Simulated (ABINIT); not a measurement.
A run of ABINIT 10.8.3 (patched build) is set up as follows.

Contents of run.abi:

```
# Pseudopotentials
pp_dirpath "./"
pseudos "Ta.upf, Se.upf, S.upf"

# Structure
acell 3.4333277683 3.4333277684 6.39995 Angstrom
rprim
     1.0000000000     0.0000000000     0.0000000000
    -0.5000000000     0.8660254038     0.0000000000
     0.0000000000     0.0000000000     1.0000000000
ntypat 3
znucl 73 34 16
natom 3
typat 1 2 3
xred
     0.0000000000     0.0000000000     0.0105970000
     0.6666666667     0.3333333333     0.7439080000
     0.3333333333     0.6666666667     0.2454950000

# Plane-wave basis
ecut 43.0

# k points
kptopt 1
ngkpt 9 9 4
nshiftk 1
shiftk 0.0 0.0 0.0

# Exchange and correlation
ixc -116133

# Bands and occupations
nband 22
occopt 3
tsmear 0.05 eV

# SCF cycle
nstep 100
tolvrs 1.0e-10

# Output
iomode 3
prtwf 0
prteig 0
prtebands 0
enunit 1
prtden 1
prtvha 1
prtvclmb 1
prtpot 1
prtelf 1
```

Potentials or basis: PseudoDojo NC SR PBEsol v0.4.1 standard.

The run is started by

```console
$ abinit run.abi > log 2>&1
```

**Question.** Estimate the band gap on the k mesh.

**Answer.** None (metal or under the smearing width).

**Question.** Predict the largest force.

**Answer.** 0.421 eV/Å.

**Question.** Predict the pressure.

**Answer.** -4.4 GPa.

Stress tensor (GPa, compression positive):
```
-4.46  0.00  0.00
 0.00 -4.46  0.00
 0.00  0.00 -4.20
```

Caveat: this functional lacks dispersion, which binds the layers, so the pressure and a relaxed spacing across them are unreliable. The run has no spin-orbit coupling, so splittings on Ta are missing.

Time and hardware: the PBEsol single point behind this (3 atoms in its input) took 4.1 min of wall time on one thread of Arm Neoverse V2. The host was shared, so the time is rough.
